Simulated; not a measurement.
Calculated ¹¹B NMR of the central transition for B₆P

Cell: a computed structure from the Materials Project (it need not be an observed phase), atoms as given.

```cif
data_B6P
_symmetry_space_group_name_H-M 'R-3m:H'
_symmetry_Int_Tables_number 166
_cell_length_a 5.9794
_cell_length_b 5.9794
_cell_length_c 11.8277
_cell_angle_alpha 90.000
_cell_angle_beta 90.000
_cell_angle_gamma 120.000
loop_
_atom_site_label
_atom_site_type_symbol
_atom_site_symmetry_multiplicity
_atom_site_Wyckoff_symbol
_atom_site_fract_x
_atom_site_fract_y
_atom_site_fract_z
B1 B 18 h 0.8222 0.1778 0.3618
B7 B 18 h 0.8954 0.1046 0.1174
P P 6 c 0.0000 0.0000 0.4053
```

One atom of each set is listed; the run and its k-mesh use a cell of 14 atoms with edges of 5.24, 5.24, 5.24 Å.

All values are calculated (DFT, PBE, plane waves and PAW (field gradients read without the response of the frozen cores, which leaves them typically 4 to 6 % off), scalar-relativistic, 420 eV cutoff, Γ-centred 7×7×7 k-points, Fermi–Dirac smearing 0.05 eV), not measured.

¹¹B has I = 3/2 and Q = 40.59 mb (Pyykkö 2018); at 9.4 T its Larmor frequency is ν₀ = 128.4 MHz. Only the quadrupole interaction is simulated: positions count from each site's isotropic chemical shift, and J coupling is left out, as are shift anisotropy and dipolar coupling, which fast spinning averages.

Problem. What does the ¹¹B spectrum (fast magic-angle spinning) show for each site?

Solution. 

```
site                        first shell  C_Q (MHz)     η  P_Q (MHz)  δ_QIS (ppm)  breadth (kHz)
  B1  5 B at 1.75–1.80 Å, 1 P at 1.91 Å      0.124  0.27      0.125      -0.0237        0.00696
  B7                 6 B at 1.74–1.88 Å      -1.39  0.20       1.40        -2.96          0.858
```

δ_QIS = −(ν_Q²/30ν₀²)[I(I+1) − 3/4](1 + η²/3) × 10⁶ ppm with ν_Q = 3|C_Q|/[2I(2I−1)]; it falls as 1/B₀² in ppm, and the breadth as 1/B₀ in kHz.

The run behind this (14 atoms in its input) needed 3.9 s of wall time on one thread of AMD EPYC 9R45 (Zen 5), with a peak memory of 0.52 GiB. The command was `dft run input.yaml --threads 1 --pin off --max-ram 3072MiB --backend cpu --events-out ev --progress --plain --runs-dir out`. The host was shared, so the time is rough. The program was a development build.
